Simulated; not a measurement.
A plane-wave DFT run (scalar-relativistic PAW potentials unless the input names others): input and command.

```yaml
crystal:
  lattice:
    - [3.9027907266, 0.0, 0.0]
    - [-1.9513953633, 3.3799159149, 0.0]
    - [1.9513953633, 1.1266386383, 6.4609344164]
  atoms:
    - { symbol: Ni, position: [0.0, 0.0, 0.0], spin: 1.37 }
    - { symbol: I, position: [0.4890800454, 0.7445400227, 0.7663799319], spin: 0.25 }
    - { symbol: I, position: [0.5109199546, 0.2554599773, 0.2336200681], spin: 0.25 }
basis:
  ecutwfc: "550 eV"
kpoints:
  mp_grid: { grid: [9, 9, 6] }
hamiltonian:
  xc: pbe
  dispersion: d3bj
scf:
  occupations: { method: gaussian, width: 0.1 }
output:
  forces: true
  eigenvalues: true
  stress: true
magnetization:
  spin_polarized: true
```

```bash
dft run input.yaml --threads 1 --pin off --max-ram 3072MiB --backend cpu --events-out ev --progress --plain --runs-dir out
```

Abridged log:
```
Warning: crystal.symmetry: narrowed to the stabiliser of the k-point mesh — unitary ops 12 → 4; excluded 8 operations that carry a point of the 9×9×6 mesh (shift [0, 0, 0]) off the mesh (the run samples exactly the mesh kpoints.mp_grid names, as under crystal.symmetry.detect: false, and its converged state has the mesh's symmetry, not the crystal's; ε∞, the Born charges and the force constants of a linear response (`dielectric:` by the response, `phonons.method: dfpt`) are averaged over those of the crystal's operations that the state keeps within a tolerance, where `mesh_tensors`, `unaveraged ...
Pseudopotentials: kind: paw
Pseudopotential: Ni, paw, valence charge 18, recommended cutoff 420 eV (normal)
Pseudopotential: I, paw, valence charge 17, recommended cutoff 420 eV (normal)
Functional definition: PBE
Crystal: 3 atoms, lattice volume = 85.227 Å³
Basis set: ecut = 550 eV, 2479 PW (Γ), exchange–correlation on 60×60×108 points (8 copies of the dense FFT grid, shifted against one another)
Bands: 33, of which v1, the nominal top of the filled ones, is band 26 counted from 1 (25 counted from 0)
Symmetry: 4 space group operations
k-points: 140 of 486
Initial density: superposition of atomic densities (chi_scale 0.1, normalization cell, long waves kept (reshape's long-wave potential 0.09 eV rms))
Starting moments: Σ|m| = 1.87 μB on 3 of 3 sites
Initial wavefunctions: pseudopotential atomic-orbital guess
Functional: x = pbe(κ = 0.804, μ = 0.21951497), c = pbe(β = 0.06672455)
SCF iter   1: F=—  HF=-20866.077645 eV  |F-HF|=—  |Δ(HF+E_count)|=         —  Δρ=1.13e-1 (↑2.69e-2 ↓1.13e-1) dr2=1.84e1  dr2_m=1.62e0  M=0.769 μB ∫|m|=0.771 μB  β_m=0.30  ethr=3.10e-3  ⟨swp⟩=8.0  Hψ=42893  notcnv=0
Mixer restart at iter 1: flushing history
spin=Collinear: Kerker preconditioning applied to the charge; magnetization (m = ρ↑ − ρ↓) channel mixes plain (no charge-response kernel on spin).
SCF iter   2: F=—  HF=-20867.207335 eV  |F-HF|=—  |Δ(HF+E_count)|=    1.13e0  Δρ=3.06e-2 (↑1.37e-2 ↓3.06e-2) dr2=3.92e0  dr2_m=1.23e-1  M=1.371 μB ∫|m|=1.380 μB  β_m=0.35  ethr=3.10e-3  ⟨swp⟩=3.9  Hψ=22408  notcnv=0  defer=379
SCF iter   3: F=—  HF=-20867.115429 eV  |F-HF|=—  |Δ(HF+E_count)|=   9.19e-2  Δρ=2.25e-2 (↑1.10e-2 ↓2.25e-2) dr2=2.70e0  dr2_m=4.20e-2  M=1.431 μB ∫|m|=1.451 μB  β_m=0.47  ethr=3.10e-3  ⟨swp⟩=2.8  Hψ=13229  notcnv=0  defer=401
SCF iter   4: F=—  HF=-20866.628857 eV  |F-HF|=—  |Δ(HF+E_count)|=   4.87e-1  Δρ=2.61e-2 (↑6.08e-3 ↓2.61e-2) dr2=4.11e-1  dr2_m=1.43e-1  M=1.824 μB ∫|m|=1.871 μB  β_m=0.73  ethr=3.10e-3  ⟨swp⟩=3.3  Hψ=15083  notcnv=0  defer=401
SCF iter   5: F=—  HF=-20866.932211 eV  |F-HF|=—  |Δ(HF+E_count)|=   3.03e-1  Δρ=1.16e-2 (↑8.98e-3 ↓1.16e-2) dr2=5.91e-2  dr2_m=7.91e-2  M=1.949 μB ∫|m|=2.000 μB  β_m=0.76  ethr=7.90e-4  ⟨swp⟩=3.0  Hψ=16015  notcnv=0  defer=448
SCF iter   6: F=—  HF=-20866.928978 eV  |F-HF|=—  |Δ(HF+E_count)|=   3.23e-3  Δρ=4.61e-3 (↑4.61e-3 ↓2.36e-3) dr2=3.26e-2  dr2_m=1.76e-3  M=1.985 μB ∫|m|=2.048 μB  β_m=0.88  ethr=1.14e-4  ⟨swp⟩=2.0  Hψ=15639  notcnv=0  defer=448
SCF iter   7: F=—  HF=-20866.938446 eV  |F-HF|=—  |Δ(HF+E_count)|=   9.47e-3  Δρ=1.88e-3 (↑1.88e-3 ↓6.02e-4) dr2=6.78e-3  dr2_m=6.47e-4  M=1.983 μB ∫|m|=2.050 μB  β_m=0.94  ethr=6.27e-5  ⟨swp⟩=1.9  Hψ=12187  notcnv=0  defer=453
SCF iter   8: F=—  HF=-20866.938620 eV  |F-HF|=—  |Δ(HF+E_count)|=   1.74e-4  Δρ=1.39e-3 (↑1.09e-3 ↓1.39e-3) dr2=4.13e-4  dr2_m=1.16e-3  M=1.986 μB ∫|m|=2.059 μB  β_m=0.97  ethr=1.30e-5  ⟨swp⟩=2.0  Hψ=12488  notcnv=0  defer=459
SCF iter   9: F=—  HF=-20866.939005 eV  |F-HF|=—  |Δ(HF+E_count)|=   3.85e-4  Δρ=1.05e-3 (↑2.72e-4 ↓1.05e-3) dr2=6.06e-4  dr2_m=3.22e-4  M=1.985 μB ∫|m|=2.056 μB  β_m=0.98  ethr=7.94e-7  ⟨swp⟩=2.0  Hψ=11729  notcnv=0  defer=459
SCF iter  10: F=—  HF=-20866.939055 eV  |F-HF|=—  |Δ(HF+E_count)|=   4.98e-5  Δρ=1.72e-4 (↑7.44e-5 ↓1.72e-4) dr2=9.82e-6  dr2_m=1.06e-5  M=1.985 μB ∫|m|=2.055 μB  β_m=0.99  ethr=7.94e-7  ⟨swp⟩=2.0  Hψ=11950  notcnv=0  defer=459
SCF iter  11: F=—  HF=-20866.939057 eV  |F-HF|=—  |Δ(HF+E_count)|=   2.49e-6  Δρ=1.73e-4 (↑1.33e-5 ↓1.73e-4) dr2=2.40e-5  dr2_m=6.17e-6  M=1.985 μB ∫|m|=2.055 μB  β_m=0.99  ethr=1.89e-8  ⟨swp⟩=2.1  Hψ=14496  notcnv=0  defer=459
SCF iter  12: F=—  HF=-20866.939059 eV  |F-HF|=—  |Δ(HF+E_count)|=   1.52e-6  Δρ=1.58e-5 (↑1.45e-5 ↓1.58e-5) dr2=5.77e-7  dr2_m=9.80e-8  M=1.985 μB ∫|m|=2.055 μB  β_m=1.00  ethr=1.89e-8  ⟨swp⟩=2.0  Hψ=11905  notcnv=0  defer=459
SCF iter  13: F=—  HF=-20866.939059 eV  |F-HF|=—  |Δ(HF+E_count)|=   5.21e-7  Δρ=1.13e-5 (↑5.52e-6 ↓1.13e-5) dr2=1.34e-7  dr2_m=4.23e-8  M=1.985 μB ∫|m|=2.055 μB  β_m=1.00  ethr=1.11e-9  ⟨swp⟩=2.5  Hψ=18072  notcnv=0  defer=459
SCF iter  14: F=—  HF=-20866.939060 eV  |F-HF|=—  |Δ(HF+E_count)|=   1.24e-7  Δρ=8.45e-6 (↑1.75e-6 ↓8.45e-6) dr2=7.57e-8  dr2_m=1.18e-8  M=1.985 μB ∫|m|=2.055 μB  β_m=0.95  ethr=2.58e-10  ⟨swp⟩=2.0  Hψ=12127  notcnv=0  defer=459
SCF iter  15: F=—  HF=-20866.939060 eV  |F-HF|=—  |Δ(HF+E_count)|=   1.73e-8  Δρ=1.31e-6 (↑3.52e-7 ↓1.31e-6) dr2=1.72e-9  dr2_m=3.08e-10  M=1.985 μB ∫|m|=2.055 μB  β_m=0.98  ethr=1.46e-10  ⟨swp⟩=2.0  Hψ=12056  notcnv=0  defer=459
SCF iter  16: F=-20866.939060 eV  HF=-20866.939060 eV  |F-HF|=7.28e-12  |Δ(HF+E_count)|=   1.65e-9  Δρ=4.57e-7 (↑1.49e-7 ↓4.57e-7) dr2=2.50e-10  dr2_m=5.32e-11  M=1.985 μB ∫|m|=2.055 μB  ethr=3.31e-12  ⟨swp⟩=10.4  Hψ=42834  notcnv=0
SCF 1 converged in 16 iterations: F = -20866.939060 eV  dr2 = 2.50e-10
SCF converged after 16 iterations
Magnetization: 1.9845 μB (26.9923 up, 25.0077 down)
Absolute magnetization: 2.0561 μB (∫|ρ↑−ρ↓|, with the PAW one-centre terms)
Spin contamination: 0.0047 ħ² per cell (⟨S²⟩ above its minimum at these occupations)
Per-site moments (μB) at R_I (Å): [(1.24884590, 1.11874675), (0.22746219, 1.11874675), (0.22746219, 1.11874675)]
Free energy (F): -20866.939060 eV
Harris-Foulkes:  -20866.939060 eV  (|F-HF|=7.28e-12)
Internal energy: -20866.937309 eV  (E = F + TS)
E sigma→0 (E₀):  -20866.938185 eV
Entropy (-TS):   -0.001750 eV (-0.583 meV/atom)
Fermi energy:    8.711739 eV
  E_disp       = -1.077618  (pairwise vdW)
--- Forces (eV/Å), atoms counted from 1 ---
  atom   1  Ni     0.00000000     0.00000000     0.00000000
  atom   2  I     -0.00000098    -0.00000057     0.00357901
  atom   3  I      0.00000098     0.00000057    -0.00357901
--- Stress (GPa, compression-positive) ---
       -0.045430      -0.000033      -0.000019
       -0.000033      -0.045392      -0.000011
       -0.000019      -0.000011      -0.025726
  P = ⅓ Tr σ = -0.0388 GPa (-0.388 kbar)
```

Apart from outputs and empty bands, the input differs from a reference run on usual settings in basis.ecutwfc: 420 → "550 eV". The reference, at the same geometry, gave pressure -0.04 GPa, largest force 0.003 eV/Å, gap on the mesh 0.06 eV. This run converged in 16 SCF iterations (reference: 15) with an energy at zero smearing 1.60 meV/atom below the reference's, pressure -0.04 GPa, largest force 0.004 eV/Å, gap on the mesh 0.06 eV.

Moments start parallel, and another magnetic order may lie lower. No Hubbard U is used, which oxides and halides of open 3d shells often need for their gap.

Time and hardware: of two timed runs behind this (inputs of 3 atoms), the shorter needed 34 s of wall time and the longer 48 s, on one thread (processor not recorded). Of these: PBE+D3(BJ) single point, 34 s. The program was a development build.
